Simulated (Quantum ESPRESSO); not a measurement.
The system is SiO2.

```xyz
12
Lattice="8.2771 0.0000 0.0000 0.0000 4.4043 2.4810 0.0000 -4.4043 2.4810" Properties=species:S:1:pos:R:3 pbc="T T T"
Si    0.5187    1.4465    2.4589
Si    4.6573   -1.4465    2.4589
Si    3.6198    1.4465    2.4589
Si    7.7583   -1.4465    2.4589
O     7.9185    1.9088    3.7283
O     4.1385    0.0000    1.9679
O     0.3586   -1.9088    3.7283
O     6.2078   -1.3758    2.8908
O     3.7800   -1.9088    3.7283
O     2.0693    1.3758    2.8908
O     4.4971    1.9088    3.7283
O     0.0000    0.0000    1.9679
```

The cell comes from a database or a generator and needn't be the stable form of this composition.

| Item | Value |
| --- | --- |
| Program | Quantum ESPRESSO 7.5 |
| Task | single point |
| Functional | PBE |
| Potentials or basis | SSSP 1.3 efficiency PBE |
| Cutoff | 748 eV |
| Density cutoff | 5987 eV |
| k mesh | 4 × 6 × 6 |
| Occupations | fermi-dirac, width 0.05 eV |
| Spin | no spin polarisation |

On this cell: pressure 4.8 GPa; largest force 0.303 eV/Å; band gap on the k mesh 5.80 eV, direct.

The same run follows on a disturbed copy (atoms moved at random, drawn with an rms of 0.05 Å):

```xyz
12
Lattice="8.2771 0.0000 0.0000 0.0000 4.4043 2.4810 0.0000 -4.4043 2.4810" Properties=species:S:1:pos:R:3 pbc="T T T"
Si    0.5373    1.3954    2.4831
Si    4.6703   -1.4211    2.4898
Si    3.6711    1.4572    2.5005
Si    7.7340   -1.4774    2.4418
O     7.9509    1.9106    3.7293
O     4.1732    0.0188    1.9593
O     0.3316   -1.9248    3.7510
O     6.2071   -1.4083    2.8870
O     3.7924   -1.8822    3.7704
O     2.0622    1.3753    2.9348
O     4.4725    1.8879    3.7393
O     0.0420    0.0104    1.9770
```

Q: What changes?

A: The energy moves by +30.9 meV/atom; pressure 5.7 GPa; largest force 3.926 eV/Å; band gap on the k mesh 5.64 eV, direct.

Forces in eV/Å, atoms in the order of the input:
```
Si   0.327  2.396 -0.691
Si  -1.193 -0.936 -0.673
Si  -3.209 -0.596 -1.847
Si   2.161  1.012  1.082
O   -0.777 -0.487  0.031
O    0.101 -0.217 -0.226
O   -0.101  0.103 -0.286
O   -0.008  0.222  0.398
O    0.068  0.317 -0.357
O    2.148 -0.053 -0.040
O    1.909  1.395  3.134
O   -1.426 -3.154 -0.525
```

Stress tensor (GPa, compression positive):
```
6.52 0.55 1.97
0.55 4.81 3.08
1.97 3.08 5.76
```

A k mesh can miss the band edges.

Run times: of two timed runs behind this (PBE single point; inputs of 12 atoms), the shorter needed 8.3 min of wall time and the longer 17 min, on one thread of AMD EPYC 7R43 (Zen 3). Launch command: `OMP_NUM_THREADS=1 pw.x -in pw.in > pw.out`. The hosts were shared, so the times are rough.
